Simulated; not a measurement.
**Na3InCl6: Field gradients at the nuclei**

The cell is a computed structure from the Materials Project (it need not be an observed phase), atoms as given.

```yaml
crystal:
  lattice:
    - [6.89244, 0.00000, 0.00000]
    - [-3.44622, 5.96903, 0.00000]
    - [0.00000, 0.00000, 12.39463]
  atoms:
    - { symbol: Na, position: [0.33333, 0.66667, 0.03944] }
    - { symbol: Na, position: [0.33333, 0.66667, 0.46056] }
    - { symbol: Na, position: [0.00000, 0.00000, 0.75000] }
    - { symbol: Na, position: [0.00000, 0.00000, 0.25000] }
    - { symbol: Na, position: [0.66667, 0.33333, 0.96056] }
    - { symbol: Na, position: [0.66667, 0.33333, 0.53944] }
    - { symbol: In, position: [0.33333, 0.66667, 0.75000] }
    - { symbol: In, position: [0.66667, 0.33333, 0.25000] }
    - { symbol: Cl, position: [0.36303, 0.04612, 0.12831] }
    - { symbol: Cl, position: [0.95388, 0.31691, 0.12831] }
    - { symbol: Cl, position: [0.68309, 0.63697, 0.12831] }
    - { symbol: Cl, position: [0.63697, 0.68309, 0.62831] }
    - { symbol: Cl, position: [0.31691, 0.95388, 0.62831] }
    - { symbol: Cl, position: [0.63697, 0.95388, 0.87169] }
    - { symbol: Cl, position: [0.31691, 0.36303, 0.87169] }
    - { symbol: Cl, position: [0.04612, 0.68309, 0.87169] }
    - { symbol: Cl, position: [0.36303, 0.31691, 0.37169] }
    - { symbol: Cl, position: [0.95388, 0.63697, 0.37169] }
    - { symbol: Cl, position: [0.04612, 0.36303, 0.62831] }
    - { symbol: Cl, position: [0.68309, 0.04612, 0.37169] }
```

Sites (sets of like atoms) are named by element and the number of their first atom in this list.

Computed with an electronic-structure code: DFT, r2SCAN, plane waves and PAW, scalar-relativistic, 500 eV cutoff, Γ-centred 5×5×3 k-points, Fermi–Dirac smearing 0.02 eV.

C_Q = eQV_zz/h, which is 24.18 MHz for Q = 1 b and V_zz = 10²¹ V/m²; η = (V_xx − V_yy)/V_zz. Directions are in the Cartesian axes of the cell vectors above, for the atom listed; none is given where the gradient is under 0.02 or η is above 0.95.

```
site  first atom                          first shell  V_zz (10²¹ V/m²)     η  direction of V_zz (x, y, z)
 Na1           1                  6 Cl at 2.75–2.91 Å              0.24  0.00               0.00 0.00 1.00
 Na3           3                       6 Cl at 2.80 Å              0.10  0.00               0.00 0.00 1.00
  In           7                       6 Cl at 2.54 Å             -1.10  0.00               0.00 0.00 1.00
  Cl           9  1 In at 2.54 Å, 3 Na at 2.75–2.91 Å             10.45  0.21               0.41 0.69 0.59
```

An axis of threefold or higher order runs through Na1, Na3 and In, so V_zz lies along it and η is zero. At Cl V_zz points along its shortest bond, to In (within 2°).

Without spin–orbit coupling (the program notes it for In) the gradients can shift by some per cent, and by up to a factor of two, as the program warns.

The run behind this (20 atoms in its input) took 76 s of wall time on one thread of Intel Xeon Platinum 8488C (Sapphire Rapids). Launch command: `dft run input.yaml --threads 1 --pin off --max-ram 2560MiB --backend cpu --events-out ev --progress --plain --runs-dir out`. The host was shared with other jobs. The program was a development build.
